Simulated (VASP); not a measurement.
Sr3SnO, 5 atoms in the cell. The structure is cubic, space group Pm-3m (No. 221). The conventional cell has a = 5.120 Å, b = 5.120 Å, c = 5.120 Å, α = 90.00°, β = 90.00°, γ = 90.00°. Sn (site symmetry m-3m) has 12 Sr at 3.62 Å as nearest neighbours. Around Sr (site symmetry 4/mmm) lie 2 O at 2.56 Å. Around O (site symmetry m-3m) lie 6 Sr at 2.56 Å. 

| Item | Value |
| --- | --- |
| Program | VASP 6.6.1 |
| Task | relaxation of cell and atoms |
| Functional | PBE |
| Dispersion | rVV10 |
| Potentials or basis | VASP PAW PBE potentials, release 64 (Sn_d, Sr_sv, O) |
| Cutoff | 600 eV |
| k mesh | 5 × 5 × 5 |
| Occupations | fermi-dirac, width 0.05 eV |
| Spin | no spin polarisation |
| Further INCAR settings | ALGO = Fast; EDIFF = 1e-07; IBRION = 2; EDIFFG = -0.01; NSW = 60; ISIF = 3 |

Potentials or basis: VASP PAW PBE potentials, release 64 (Sn_d, Sr_sv, O).

Run with:

```bash
$ cat potpaw_PBE.64/Sn_d/POTCAR potpaw_PBE.64/Sr_sv/POTCAR potpaw_PBE.64/O/POTCAR > POTCAR
$ mpirun -np 1 vasp_std > vasp.out
```

Hardware: 1 thread of Intel(R) Xeon(R) 6975P-C (Granite Rapids) (shared host).

Q: How long does it take, and how much memory?

A: It took 19 min on 1 thread of Intel(R) Xeon(R) 6975P-C (Granite Rapids) (shared host), peak memory 0.56 GiB. Counts: scf iterations 211, k points 10, ion steps 3.
